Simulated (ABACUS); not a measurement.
**TlCl under changes of volume**

One of the cells (28.179 Å³/atom); the others are scaled copies at fixed shape and fractional positions:

```xyz
2
Lattice="3.8340 0.0000 0.0000 0.0000 3.8340 0.0000 0.0000 0.0000 3.8340" Properties=species:S:1:pos:R:3 pbc="T T T"
Tl    0.0000    0.0000    0.0000
Cl    1.9170    1.9170    1.9170
```

* Program: ABACUS 3.10.1
* Functional: PBE
* Potentials or basis: PseudoDojo NC SR 0.4.1 PBE standard
* Cutoff: 830 eV
* Density cutoff: 3320 eV
* Basis: plane waves
* k mesh: 7 × 7 × 7
* Occupations: fermi-dirac, width 0.05 eV
* Spin: no spin polarisation

| volume (Å³/atom) | energy over the lowest point (meV/atom) | pressure (GPa) | gap on the mesh (eV) |
| --- | --- | --- | --- |
| 26.488 | ? | ? | ? |
| 27.052 | 18.17 | 2.5 | 2.49 |
| 27.615 | 10.52 | 1.8 | 2.52 |
| 28.179 | 5.10 | 1.2 | 2.54 |
| 28.743 | 1.69 | 0.7 | 2.57 |
| 29.306 | 0.05 | 0.2 | 2.59 |
| 29.870 | 0.00 | -0.2 | 2.62 |

What does the run at 26.488 Å³/atom give?

Energy over the lowest point 28.35 meV/atom; pressure 3.3 GPa; gap on the mesh 2.46 eV.

Worked out: A Birch-Murnaghan fit of order 3 (a polynomial in V^(-2/3)) to the other rows has its minimum at 29.61 Å³/atom with B0 = V·E''(V) = 22 GPa and B' = 5.1. It gives 28.36 meV/atom at 26.488 Å³/atom, against the run's 28.35, and -dE/dV = 3.3 GPa, against 3.3. A straight line through the other rows of the gap, of slope 1.28 eV per unit of ln V (its deformation potential), extrapolates to 2.46 eV, against the run's 2.46.

Energies are extrapolated to zero smearing.

Caveats: spin-orbit coupling is left out, which as a rule narrows the gap of such compounds by several tenths of an eV; an odd mesh through Γ misses points on the zone boundary, where band edges often lie.

Run times: 7 timed runs behind this (PBE equation of state; inputs of 2 atoms) took 3.4 to 4.9 s of wall time each (median 4.8 s), on 4 MPI ranks of AMD EPYC 7B13 (Zen 3). Launch command: `OMP_NUM_THREADS=1 mpirun -np 4 abacus > log`. The hosts were shared with other jobs, which can slow a run.
